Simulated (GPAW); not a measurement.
# CoPd3 (Pm-3m) in GPAW: equation of state

How stiff is CoPd3 in PBEsol, and what volume does it want? The cell is scaled to several volumes.

All numbers are computed with GPAW 26.7.0; they aren't measurements. Logs are shortened: lines on timing, memory, paths and dates and some standing lists are left out, and cuts for length are marked. The log counts tension as positive stress, the text compression.

**1. Starting point**

Symmetry: Pm-3m, No. 221, cubic system. The conventional cell has a = 3.850 Å, b = 3.850 Å, c = 3.850 Å, α = 90.00°, β = 90.00°, γ = 90.00°. Pd (site symmetry 4/mmm) has 8 Pd at 2.72 Å and 4 Co at 2.72 Å as nearest neighbours. Around Co (site symmetry m-3m) lie 12 Pd at 2.72 Å.

The cell comes from a database or a generator and needn't be the stable form of this composition.

**2. Equation of state, PBEsol, collinear spin, ferromagnetic start**

run.py reads:

```python
from ase import Atoms
from ase.eos import EquationOfState
from ase.io import Trajectory
from ase.units import GPa
from gpaw import GPAW, PW, setup_paths

setup_paths.insert(0, '.')

atoms = Atoms(['Pd', 'Pd', 'Pd', 'Co'],
              cell=[[3.85037485, 0.0, 0.0],
                    [0.0, 3.85037485, 0.0],
                    [0.0, 0.0, 3.85037485]],
              scaled_positions=[[0.5, 0.5, 0.0],
                                [0.5, 0.0, 0.5],
                                [0.0, 0.5, 0.5],
                                [0.0, 0.0, 0.0]],
              pbc=True)
atoms.set_initial_magnetic_moments([0.0, 0.0, 0.0, 2.0])

traj = Trajectory('eos.traj', 'w')
volumes, energies = [], []
for x in [0.94, 0.96, 0.98, 1.0, 1.02, 1.04, 1.06]:
    a = atoms.copy()
    a.set_cell(atoms.cell * x**(1 / 3), scale_atoms=True)
    calc = GPAW(mode=PW(600),
                xc='PBEsol',
                kpts={'size': (7, 7, 7), 'gamma': True},
                occupations={'name': 'fermi-dirac', 'width': 0.05},
                nbands=50,
                convergence={'density': 1e-05, 'energy': 1e-05},
                maxiter=150,
                txt=f'eos-{x:.2f}.txt')
    a.calc = calc
    energies.append(a.get_potential_energy(force_consistent=True))
    volumes.append(a.get_volume())
    p = -a.get_stress()[:3].mean() / GPa
    calc.write(f'eos-{x:.2f}.gpw')
    traj.write(a)
    print(f'{x:.2f} {volumes[-1]:10.4f} A^3 {energies[-1]:14.6f} eV {p:9.3f} GPa', flush=True)

v0, e0, B = EquationOfState(volumes, energies, eos='birchmurnaghan').fit()
print(f'V0 = {v0:.4f} A^3, E0 = {e0:.6f} eV, B0 = {B / GPa:.2f} GPa')
```

Potentials or basis: PAW data sets generated in the run's folder for this functional, pw.

The run is started by

```console
gpaw-setup -f PBEsol Co Pd
OMP_NUM_THREADS=1 python run.py
```

Output:

```text
__  _  _
 | _ |_)|_||  |
 |__||  | ||/\| - 26.7.0

Input parameters:
  mode=PW(ecut=600.0),
  convergence={'density': 1e-05, 'energy': 1e-05},
  kpts=MonkhorstPack(size=(7, 7, 7), gamma=True),
  maxiter=150,
  nbands=50,
  occupations=Occupations(name='fermi-dirac', width=0.05),
  xc=XC(name='PBEsol')

Diagonalizing LCAO Hamiltonian
Converting LCAO to pw mode
   .--------.
  /|        |
 * |        |
 | |        |
 |Pd        |
 | .-Pd-----.
 |/   Pd   /
 Co-------*

Atoms  # Å, Bohr magnetons
|   | symbol |        x |        y |        z |    initial magnetic moments |
|---|--------|----------|----------|----------|-----------------------------|
| 0 |     Pd | 1.885887 | 1.885887 | 0.000000 | ( 0.0000,  0.0000,  0.0000) |
| 1 |     Pd | 1.885887 | 0.000000 | 1.885887 | ( 0.0000,  0.0000,  0.0000) |
| 2 |     Pd | 0.000000 | 1.885887 | 1.885887 | ( 0.0000,  0.0000,  0.0000) |
| 3 |     Co | 0.000000 | 0.000000 | 0.000000 | ( 0.0000,  0.0000,  2.0000) |

Unit cell  # Å
| periodic |        x |        y |        z |  lengths |    angles |
|----------|----------|----------|----------|----------|-----------|
|      yes | 3.771774 | 0.000000 | 0.000000 | 3.771774 | 90.000000 |
|      yes | 0.000000 | 3.771774 | 0.000000 | 3.771774 | 90.000000 |
|      yes | 0.000000 | 0.000000 | 3.771774 | 3.771774 | 90.000000 |

Number of symmetries: 48
Symmetry operations  # r_c * U_cc + t_c -> r_c
|    | kind |            matrix            |
|----|------|------------------------------|
|  0 |  E   |  1, 0, 0,  0, 1, 0,  0, 0, 1 |
|  1 |  σ   |  1, 0, 0,  0, 1, 0,  0, 0,-1 |
|  2 |  σ   |  1, 0, 0,  0, 0, 1,  0, 1, 0 |
|  3 |  C4  |  1, 0, 0,  0, 0, 1,  0,-1, 0 |
|  4 |  C4  |  1, 0, 0,  0, 0,-1,  0, 1, 0 |
|  5 |  σ   |  1, 0, 0,  0, 0,-1,  0,-1, 0 |
|  6 |  σ   |  1, 0, 0,  0,-1, 0,  0, 0, 1 |
|  7 |  C2  |  1, 0, 0,  0,-1, 0,  0, 0,-1 |
|  8 |  σ   |  0, 1, 0,  1, 0, 0,  0, 0, 1 |
|  9 |  C2  |  0, 1, 0,  1, 0, 0,  0, 0,-1 |
| 10 |  C3  |  0, 1, 0,  0, 0, 1,  1, 0, 0 |
| 11 |  S6  |  0, 1, 0,  0, 0, 1, -1, 0, 0 |
| 12 |  S6  |  0, 1, 0,  0, 0,-1,  1, 0, 0 |
| 13 |  C3  |  0, 1, 0,  0, 0,-1, -1, 0, 0 |
| 14 |  C4  |  0, 1, 0, -1, 0, 0,  0, 0, 1 |
| 15 |  S4  |  0, 1, 0, -1, 0, 0,  0, 0,-1 |
| 16 |  C3  |  0, 0, 1,  1, 0, 0,  0, 1, 0 |
| 17 |  S6  |  0, 0, 1,  1, 0, 0,  0,-1, 0 |
| 18 |  σ   |  0, 0, 1,  0, 1, 0,  1, 0, 0 |
| 19 |  C4  |  0, 0, 1,  0, 1, 0, -1, 0, 0 |
| 20 |  C2  |  0, 0, 1,  0,-1, 0,  1, 0, 0 |
| 21 |  S4  |  0, 0, 1,  0,-1, 0, -1, 0, 0 |
| 22 |  S6  |  0, 0, 1, -1, 0, 0,  0, 1, 0 |
| 23 |  C3  |  0, 0, 1, -1, 0, 0,  0,-1, 0 |
| 24 |  S6  |  0, 0,-1,  1, 0, 0,  0, 1, 0 |
| 25 |  C3  |  0, 0,-1,  1, 0, 0,  0,-1, 0 |
| 26 |  C4  |  0, 0,-1,  0, 1, 0,  1, 0, 0 |
| 27 |  σ   |  0, 0,-1,  0, 1, 0, -1, 0, 0 |
| 28 |  S4  |  0, 0,-1,  0,-1, 0,  1, 0, 0 |
| 29 |  C2  |  0, 0,-1,  0,-1, 0, -1, 0, 0 |
| 30 |  C3  |  0, 0,-1, -1, 0, 0,  0, 1, 0 |
| 31 |  S6  |  0, 0,-1, -1, 0, 0,  0,-1, 0 |
| 32 |  C4  |  0,-1, 0,  1, 0, 0,  0, 0, 1 |
| 33 |  S4  |  0,-1, 0,  1, 0, 0,  0, 0,-1 |
| 34 |  S6  |  0,-1, 0,  0, 0, 1,  1, 0, 0 |
| 35 |  C3  |  0,-1, 0,  0, 0, 1, -1, 0, 0 |
| 36 |  C3  |  0,-1, 0,  0, 0,-1,  1, 0, 0 |
| 37 |  S6  |  0,-1, 0,  0, 0,-1, -1, 0, 0 |
| 38 |  σ   |  0,-1, 0, -1, 0, 0,  0, 0, 1 |
| 39 |  C2  |  0,-1, 0, -1, 0, 0,  0, 0,-1 |
| 40 |  σ   | -1, 0, 0,  0, 1, 0,  0, 0, 1 |
| 41 |  C2  | -1, 0, 0,  0, 1, 0,  0, 0,-1 |
| 42 |  C2  | -1, 0, 0,  0, 0, 1,  0, 1, 0 |
| 43 |  S4  | -1, 0, 0,  0, 0, 1,  0,-1, 0 |
| 44 |  S4  | -1, 0, 0,  0, 0,-1,  0, 1, 0 |
| 45 |  C2  | -1, 0, 0,  0, 0,-1,  0,-1, 0 |
| 46 |  C2  | -1, 0, 0,  0,-1, 0,  0, 0, 1 |
| 47 |  i   | -1, 0, 0,  0,-1, 0,  0, 0,-1 |

BZ-sampling:
  Number of BZ points: 343
  Number of IBZ points: 20

  Monkhorst-Pack size: [7, 7, 7]
  Monkhorst-Pack shift: [0, 0, 0]

K-points  # in reciprocal-cell coordinates
|     |                                coordinates |     weight |
|-----|--------------------------------------------|------------|
|   0 | (  0.00000000,   0.00000000,   0.00000000) | 0.00291545 |
|   1 | (  0.14285714,   0.00000000,   0.00000000) | 0.01749271 |
|   2 | (  0.14285714,   0.14285714,   0.00000000) | 0.03498542 |
|   3 | (  0.14285714,   0.14285714,   0.14285714) | 0.02332362 |
|   4 | (  0.28571429,   0.00000000,   0.00000000) | 0.01749271 |
|   5 | (  0.28571429,   0.14285714,   0.00000000) | 0.06997085 |
|   6 | (  0.28571429,   0.14285714,   0.14285714) | 0.06997085 |
|   7 | (  0.28571429,   0.28571429,   0.00000000) | 0.03498542 |
|   8 | (  0.28571429,   0.28571429,   0.14285714) | 0.06997085 |
|   9 | (  0.28571429,   0.28571429,   0.28571429) | 0.02332362 |
| ... |                                            |            |
|  19 | (  0.42857143,   0.42857143,   0.42857143) | 0.02332362 |

Plane wave coefficients: 1806
Cutoff: 600.0 eV

Spin-components: 2 (collinear spins)
Bands:           50
Projectors:      24
Spin-degeneracy: 1
Datatype:        complex128

Parallelization:
  kpt:    1
  domain: 1
  band:   1

Density:
  Valence electrons: 57.0
  Components: 2
  Grid points: [24 24 24]
  Charge: 0.0  # |e|

Potential:
  Grid points: [24 24 24]

species:
  Pd:
    name:    Palladium
    Z:       46.0
    valence: 16
    core:    30
    charge:  0.0  # [|e|]
    compensation charges:
      type: gauss
      rc: 0.38  # [Å]
      lmax: 2
    cutoffs:
      filter: 2.38  # [Å]
      core: 2.28  # [Å]
    projectors
    | kind |    occ | energy [eV] | rcut [Å] |
    |------|--------|-------------|----------|
    |   5s |  0.000 |      -3.290 |    1.228 |
    |   4p |  6.000 |     -51.151 |    1.360 |
    |   5p |  0.000 |      -0.235 |    1.360 |
    |   4d | 10.000 |      -4.049 |    1.228 |
    |    s |        |      23.922 |    1.228 |
    |    d |        |      23.162 |    1.228 |

    Using partial waves for Pd as LCAO basis

  Co:
    name:    Cobalt
    Z:       27.0
    valence: 9
    core:    18
    charge:  0.0  # [|e|]
    compensation charges:
      type: gauss
      rc: 0.32  # [Å]
      lmax: 2
    cutoffs:
      filter: 1.87  # [Å]
      core: 2.55  # [Å]
    projectors
    | kind |    occ | energy [eV] | rcut [Å] |
    |------|--------|-------------|----------|
    |   4s |  2.000 |      -5.488 |    1.005 |
    |   4p |  0.000 |      -1.248 |    1.058 |
    |   3d |  7.000 |      -8.230 |    1.005 |
    |    s |        |      21.723 |    1.005 |
    |    p |        |      25.963 |    1.058 |
    |    d |        |      18.981 |    1.005 |

    Using partial waves for Co as LCAO basis

Reference energy: -449350.661049  # eV

eigensolver:
  PPCG
  Converge bands: occupied
  niter=2

density mixing:
  MSR1-Mixer
  Pratt-step length: 0.05
  Maximum mixing coefficient: 0.75
  Old densities: 10
  SVD Regularization: 0.005
  Good broyden scale: 1.0
  Trust region scale: 1.0
  Backstep threshold: 4.0
  History deletion threshold: 6.0
  Fourier metric: weight=20.0, sigma=0.015

occupation numbers:
  Fermi-Dirac:
    width: 0.0500  # eV

poisson solver:
  ecut: 4800.0  # eV

xc functional:
  name: PBEsol with 2 nearest neighbor stencil

convergence criteria:
- Maximum integral of absolute [dens]ity change: 1e-05 electrons / valence electron
- Maximum [total energy] change in last 3 cyles: 1e-05 eV / valence electron
- Maximum integral of absolute [eigenst]ate change: 4e-08 eV^2 / valence electron
maximum number of iterations: 150

SCF iterations
|iter     | |      energy | eigst |  dens |  magmom |
|---------|-|-------------|-------|-------|---------|
|iter:   1| |  -36.412743 | +0.46 |       |  +2.0012|
|iter:   2| |  -27.834973 | -1.12 | -0.69 |  +1.9099|
|iter:   3| |  -27.066742 | -0.97 | -0.77 |  +1.8257|
|iter:   4| |  -24.196867 | -1.27 | -0.90 |  +2.0537|
|iter:   5| |  -22.945237 | -1.74 | -0.98 |  +2.0819|
|iter:   6| |  -22.569981 | -2.48 | -1.26 |  +2.2190|
|iter:   7| |  -22.671901 | -2.64 | -1.47 |  +2.4382|
|iter:   8| |  -22.535160 | -2.78 | -1.44 |  +2.7397|
|iter:   9| |  -22.519899 | -3.81 | -1.81 |  +2.8318|
|iter:  10| |  -22.522254 | -4.27 | -2.32 |  +2.9183|
|iter:  11| |  -22.520056 | -4.48 | -2.17 |  +2.9724|
|iter:  12| |  -22.519817 | -5.69 | -2.47 |  +2.9753|
|iter:  13| |  -22.519604c| -5.52 | -2.64 |  +2.9798|
|iter:  14| |  -22.519598c| -6.80 | -3.37 |  +2.9779|
|iter:  15| |  -22.519606c| -6.91 | -3.74 |  +2.9751|
|iter:  16| |  -22.519612c| -7.67c| -4.39 |  +2.9754|
|iter:  17| |  -22.519614c| -7.74c| -4.57 |  +2.9752|
|iter:  18| |  -22.519617c| -8.11c| -4.68 |  +2.9751|
|iter:  19| |  -22.519618c| -8.07c| -4.81 |  +2.9750|
|iter:  20| |  -22.519618c| -9.01c| -5.73c|  +2.9751|

Converged in 20 steps
Energy contributions relative to reference atoms: (reference = -449350.661049)

Energy contributions:
  Kinetic:           4.189971
  Coulomb:         -15.237054
  Zero:             -0.485308
  External:          0.000000
  Xc:              -10.965157
  Entropy:          -0.044139
  Spinorbit:         0.000000
  ----------------------------
  Free energy:     -22.541687
  Extrapolated:    -22.519618

dipole moment: (-21.452617, -21.452617, -21.452617)  # |e|*Ang

Total magnetic moment: (0.000000, 0.000000, 2.975092)

Local magnetic moments
|        x |        y |        z |
|----------|----------|----------|
| 0.000000 | 0.000000 | 0.348250 |  # Pd   0
| 0.000000 | 0.000000 | 0.348250 |  # Pd   1
| 0.000000 | 0.000000 | 0.348250 |  # Pd   2
| 0.000000 | 0.000000 | 1.960755 |  # Co   3

Fermi level: 10.339
Eigenvalues  # (at kpt = [0.000, 0.000, 0.000])
| band index |      eig [eV] | occ [0-1] |      eig [eV] | occ [0-1] |
|------------|---------------|-----------|---------------|-----------|
|          0 |       -40.257 |     1.000 |       -39.953 |     1.000 |
|        ... |               |           |               |           |
|         17 |         7.063 |     1.000 |         7.732 |     1.000 |
|         18 |         7.063 |     1.000 |         7.732 |     1.000 |
|         19 |         8.576 |     1.000 |         9.285 |     1.000 |
|         20 |         8.576 |     1.000 |         9.285 |     1.000 |
|         21 |         9.622 |     1.000 |        10.313 |     0.627 |
|         22 |         9.622 |     1.000 |        10.752 |     0.000 |
|         23 |         9.633 |     1.000 |        10.752 |     0.000 |
|         24 |         9.633 |     1.000 |        10.752 |     0.000 |
|         25 |         9.633 |     1.000 |        10.805 |     0.000 |
|         26 |        10.056 |     0.997 |        10.805 |     0.000 |
|         27 |        10.436 |     0.127 |        11.175 |     0.000 |
|         28 |        10.436 |     0.127 |        11.175 |     0.000 |
|         29 |        10.436 |     0.127 |        11.175 |     0.000 |
|         30 |        13.042 |     0.000 |        13.106 |     0.000 |
|         31 |        13.042 |     0.000 |        13.106 |     0.000 |
|        ... |               |           |               |           |
|         49 |        33.763 |     0.000 |        33.749 |     0.000 |

No gap
No difference between direct/indirect transitions

Stress tensor  # eV/Ang^3
|         x |         y |         z |
|-----------|-----------|-----------|
| -0.031496 |  0.000000 |  0.000000 |
|  0.000000 | -0.031496 |  0.000000 |
|  0.000000 |  0.000000 | -0.031496 |

# Writing to eos-0.94.gpw (mode='')
```

Wall time 14 min (1 thread of Arm Neoverse V2, shared host); peak memory 0.4 GiB.

What came out:

```
Equilibrium volume                      : 13.74 Å³/atom
Bulk modulus                            : 206 GPa
Pressure derivative of the bulk modulus : 5.3
```

Energy against volume, from the lowest point:
```tsv
volume (Å³/atom)	energy (meV/atom)
13.415	5.27
13.700	0.00
13.985	2.50
14.271	11.85
14.556	27.16
14.842	47.72
15.127	72.86
```
